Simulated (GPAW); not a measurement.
**TiPd2: single point with PBE**

Crystal: TiPd2.

```
Pd Ti
1.0
    -1.63740    1.63740    4.38823
     1.63740   -1.63740    4.38823
     1.63740    1.63740   -4.38823
Pd Ti
2 1
Direct
  0.34314 0.34314 0.00000
  0.65687 0.65687 0.00000
  0.00000 0.00000 0.00000
```

The cell comes from a database or a generator and needn't be the stable form of this composition.

| Property | Result |
| --- | --- |
| Program | GPAW 26.7.0 |
| Task | single point |
| Functional | PBE |
| Potentials or basis | GPAW PAW data sets (gpaw-data 1.2.1) |
| Cutoff | 600 eV |
| Basis | pw |
| k mesh | 11 × 11 × 11 |
| Occupations | fermi-dirac, width 0.05 eV |
| Spin | no spin polarisation |
| Maxiter | 150 |

```json
{
  "Pressure": "-1.0 GPa",
  "Largest force": "0.005 eV/Å",
  "Band gap on the k mesh": "none (metal or under the smearing width)"
}
```

Forces on the atoms (eV/Å):
```
Pd   0.000  0.000  0.005
Pd   0.000  0.000 -0.005
Ti   0.000  0.000  0.000
```

Stress tensor (GPa, compression positive):
```
-0.82  0.00  0.00
 0.00 -0.82  0.00
 0.00  0.00 -1.40
```

Levels at points of the mesh, in eV from the Fermi level:
| k point | band 18 | band 19 | band 20 | band 21 | band 22 | band 23 | band 24 | band 25 | band 26 | band 27 |
| --- | --- | --- | --- | --- | --- | --- | --- | --- | --- | --- |
| (0.00, 0.00, 0.00) | -2.60 | -2.34 | -2.34 | -1.46 | -0.50 | 0.90 | 0.90 | 0.90 | 2.06 | 4.83 |

Wall time 3.3 min on 1 thread of Intel(R) Xeon(R) Platinum 8488C (Sapphire Rapids) (shared host), peak memory 0.36 GiB.

Caveat: the program warned that so skewed a cell can give wrong results.
